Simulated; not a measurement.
# Pressure against volume: LaSb

```
La Sb
1.0
     4.17050    0.00000    0.00000
     0.00000    4.17050    0.00000
     0.00000    0.00000    3.50371
La Sb
1 1
Direct
  0.00000 0.00000 0.00000
  0.50000 0.50000 0.50000
```

The cell is the one relaxed in the Materials Project (mp-10177), not relaxed further here; entries there can be hypothetical.

Spin–orbit coupling is left out, though it moves levels of the heavy atoms by tenths of an eV or more.

Levels of theory: DFT, r2SCAN, all-electron LAPW, scalar-relativistic; DFT, r2SCAN, PAW with the program's default frozen-core files, scalar-relativistic.

For LAPW: a Γ-centred 9×9×10 k mesh, Fermi–Dirac smearing of 0.08 eV, basis error target 1 meV/atom, no spin polarisation. PAW takes a cutoff of 500 eV at this cell (files made with PBE, cores remade for this functional). The runs share mesh, smearing and spin set-up. Plane-wave (PAW) pressures include the program's estimate of the Pulay term.

The cell above is scaled evenly, with fractional coordinates and shape held.

```
V/V(cell)  V (Å³/atom)  P, LAPW (GPa)  P, PAW (GPa)
   0.9600       29.251           2.83          2.80
   0.9800       29.861           1.42          1.39
   1.0000       30.470           0.14          0.11
   1.0200       31.079          -1.01         -1.04
   1.0400       31.689              ?             ?
```

**Question.** Fill in the row V/V(cell) = 1.0400.

**Answer.** P, LAPW (GPa) = -2.05, P, PAW (GPa) = -2.08.

**Question.** What do Birch–Murnaghan fits to the pressures give?

**Answer.** LAPW: V0 = 30.54 Å³/atom, B0 = 60 GPa, B0′ = 4.2; PAW: V0 = 30.53 Å³/atom, B0 = 60 GPa, B0′ = 4.2.

PAW's V0 lies -0.05 % from the all-electron value and its B0 0.1 %. With shape and internal coordinates held, B0 is an upper bound to the relaxed modulus.

Cost: 10 timed runs behind this (inputs of 2 atoms) needed 15 to 41 s of wall time each (median 24 s), on one thread (processor not recorded). The program was a development build.
